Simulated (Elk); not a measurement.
Runs of Elk 11.2.3 (patched build) on CuI. Symmetry: P4/nmm, No. 129, tetragonal system. Conventional cell: a = 4.090 Å, b = 4.090 Å, c = 6.551 Å, α = 90.00°, β = 90.00°, γ = 90.00°. Around I (site symmetry 4mm) lie 4 Cu at 2.65 Å. Around Cu (site symmetry -4m2) lie 4 I at 2.65 Å and 4 Cu at 2.89 Å. Measurements of this composition are mostly on another form, of space group No. 216.

| task | level | potentials or basis | tasks | gmaxvr | nxlo | lorbcnd | epspot | rgkmax | gap on the mesh (eV) | largest force (eV/Å) |
| --- | --- | --- | --- | --- | --- | --- | --- | --- | --- | --- |
| single point | PBEsol | APW+lo converged | [0, 33, 43, 53] | 20 | 2 | yes | 1e-06 | 10 | 1.49 | 0.23 |
| band structure | TB-mBJ | APW+lo | [0, 21] | 14 | - | - | - | 8 | (b) | - |
| band structure | PBEsol | APW+lo | [0, 21] | 14 | - | - | 1e-06 | 8 | 1.48 | 0.23 |
| band structure | LDA | APW+lo | [0, 21] | 14 | - | - | 1e-06 | 8 | 1.40 | (a) |

Alike in all rows: no spin polarisation; cell as given; k mesh 7 × 7 × 4; smearing fermi-dirac 0.05 eV.

Estimate the missing entries.

(a) 0.47; (b) 2.63.

Caveats: spin-orbit coupling is left out, which moves the levels of the heavy elements; some core charge leaks from the spheres; forces at this basis size can be off by some per cent (some runs); this is a model potential without an energy functional, so only levels have meaning (some runs).

A k mesh can miss the band edges, and the runs leave out spin-orbit coupling on I.

Wall time of the runs with 4 atoms in the input: LDA band structure, 41 s; PBEsol band structure, 44 s; PBEsol single point, 3.7 min; TB-mBJ band structure, 6.9 min. They ran on 8 threads of AMD EPYC 7R43 (Zen 3) or Intel Xeon 6975P-C (Granite Rapids). Launch command: `OMP_NUM_THREADS=8 elk`. The times give a sense of scale, and aren't a controlled comparison. The hosts were shared, so the times are rough.
